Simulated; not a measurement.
Crystal: Pa.

```
Pa
1.0
    -1.96250    1.96250    1.61900
     1.96250   -1.96250    1.61900
     1.96250    1.96250   -1.61900
Pa
1
Direct
  0.00000 0.00000 0.00000
```

Base run:

- Program: an electronic-structure code
- Functional: PBEsol
- Potentials or basis: built-in PAW
- Cutoff: 420 eV
- Density cutoff: 1680 eV
- k mesh: 11 × 11 × 11
- Occupations: fermi-dirac, width 0.05 eV
- Spin: no spin polarisation

Its results: band gap on the k mesh none (metal or under the smearing width); pressure -6.1 GPa.

Question: The run is repeated on the same cell with these changes: spin from no spin polarisation to spin-orbit coupling, no magnetisation; potential files from those of the base run to others of the same set. What comes out?

Answer: Band gap on the k mesh none (metal or under the smearing width); pressure -5.3 GPa.

Caveats: the PAW data sets come from PBE, with cores solved anew for the run's functional, which leaves a small shift of forces and pressure; spin-orbit coupling is left out, which moves the levels of the heavy elements (some runs).

Not every run made on this cell is shown here.

Wall time of the runs: PBEsol single point, 1.6 s; PBEsol band structure with spin-orbit coupling, 18 s. They ran on 2 threads of Arm Neoverse V1. This isn't a like-for-like benchmark. The hosts were shared, and the program was a development build.
